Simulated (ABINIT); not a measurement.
Input of an ABINIT 10.8.3 (patched build) run:

The input run.abi:

```
ndtset 2

pp_dirpath "./"
pseudos "Nb.LDA_PW-JTH.xml, B.LDA_PW-JTH.xml"

acell 3.086 3.086 3.306 Angstrom
rprim
     1.0000000000     0.0000000000     0.0000000000
    -0.5000000000     0.8660254038     0.0000000000
     0.0000000000     0.0000000000     1.0000000000
ntypat 2
znucl 41 5
natom 3
typat 1 2 2
xred
     0.0000000000     0.0000000000     0.0000000000
     0.6666666667     0.3333333333     0.5000000000
     0.3333333333     0.6666666667     0.5000000000

ecut 15.0
pawecutdg 30.0

ixc 7

occopt 3
tsmear 0.05 eV

nstep 100

iomode 3
prtwf 0
prteig 0
prtebands 0
enunit 1
prtden1 1

kptopt1 1
ngkpt1 10 10 8
nshiftk1 1
shiftk1 0.0 0.0 0.0
nband1 14
tolvrs1 1.0e-9

iscf2 -2
getden2 1
nband2 18
nbdbuf2 2
tolwfr2 1.0e-12
kptopt2 -7
ndivsm2 5
prteig2 1
kptbounds2
     0.0000000000     0.0000000000     0.0000000000
     0.5000000000     0.0000000000     0.0000000000
     0.3333333333     0.3333333333     0.0000000000
     0.0000000000     0.0000000000     0.0000000000
     0.0000000000     0.0000000000     0.5000000000
     0.5000000000     0.0000000000     0.5000000000
     0.3333333333     0.3333333333     0.5000000000
     0.0000000000     0.0000000000     0.5000000000
```

Potentials or basis: JTH PAW LDA v2.0.

Run with:

```sh
$ abinit run.abi > log 2>&1
```

(1) Estimate the band gap on the k mesh.

Results:

(1) none (metal or under the smearing width).

Caveat: the atomic spheres overlap.

Cost: the LDA band structure behind this (3 atoms in its input) needed 25 s on one thread of Arm Neoverse V1. The host was shared, so the time is rough.
